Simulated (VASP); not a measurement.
AgO, 2 atoms in the cell. The structure is cubic, space group F-43m (No. 216). Conventional cell: a = 4.816 Å, b = 4.816 Å, c = 4.816 Å, α = 90.00°, β = 90.00°, γ = 90.00°. Ag (site symmetry -43m) is surrounded by 4 O at 2.09 Å. O (site symmetry -43m) is surrounded by 4 Ag at 2.09 Å. 

```yaml
Program: VASP 6.6.1
Task: density of states
Functional: PBE
Potentials_or_basis: VASP PAW PBE potentials, release 64 (Ag, O_h)
Cutoff: 900 eV
k_mesh: 10 × 10 × 10
Occupations: fermi-dirac, width 0.02 eV
Spin: no spin polarisation
Further_INCAR_settings: ALGO = Normal; EDIFF = 1.00e-06; NBANDS = 16
```

Potentials or basis: VASP PAW PBE potentials, release 64 (Ag, O_h).

Launch:

```sh
$ python run.py
```

Hardware: 1 thread of Intel(R) Xeon(R) Platinum 8488C (Sapphire Rapids), with other jobs on the host.

Task: Estimate the wall time of this run.

Result: Wall time 32 s on 1 thread of Intel(R) Xeon(R) Platinum 8488C (Sapphire Rapids), with other jobs on the host, peak memory 0.23 GiB. Counts: scf iterations 13, k points 47.
